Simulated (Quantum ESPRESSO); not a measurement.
The system is LiBr.

```xyz
2
Lattice="0.0000 2.7506 2.7506 2.7506 0.0000 2.7506 2.7506 2.7506 0.0000" Properties=species:S:1:pos:R:3 pbc="T T T"
Br    2.7506    2.7506    2.7506
Li    0.0000    0.0000    0.0000
```

Base run:

- Program: Quantum ESPRESSO 7.5
- Functional: PBEsol
- Potentials or basis: PseudoDojo 0.4.1 SR PBEsol standard
- Cutoff: 1007 eV
- Density cutoff: 4027 eV
- k mesh: 6 × 6 × 6, shifted
- Occupations: fermi-dirac, width 0.05 eV
- Spin: no spin polarisation

Its results: pressure -1.3 GPa; electronic dielectric tensor (diagonal) 3.48.

Q: After a change of settings the same cell gave: pressure -2.8 GPa; electronic dielectric tensor (diagonal) 3.50. Which change was it?
A. functional from PBEsol to PBE; potentials or basis from PseudoDojo 0.4.1 SR PBEsol standard to PseudoDojo 0.4.1 SR PBE standard
B. functional from PBEsol to AM05; potentials or basis from PseudoDojo 0.4.1 SR PBEsol standard to PseudoDojo 0.4.1 SR PBE standard
C. functional from PBEsol to LDA; potentials or basis from PseudoDojo 0.4.1 SR PBEsol standard to PseudoDojo 0.4.1 SR LDA standard
D. functional from PBEsol to WC; potentials or basis from PseudoDojo 0.4.1 SR PBEsol standard to PseudoDojo 0.4.1 SR PBE standard

A: C.

Time and hardware: 11 timed runs behind this (inputs of 2 atoms) took 22 s to 5.1 min of wall time each (median 2 min), on one thread of Arm Neoverse V2 or Intel Xeon Platinum 8259CL (Skylake/Cascade Lake). The hosts were shared with other jobs.
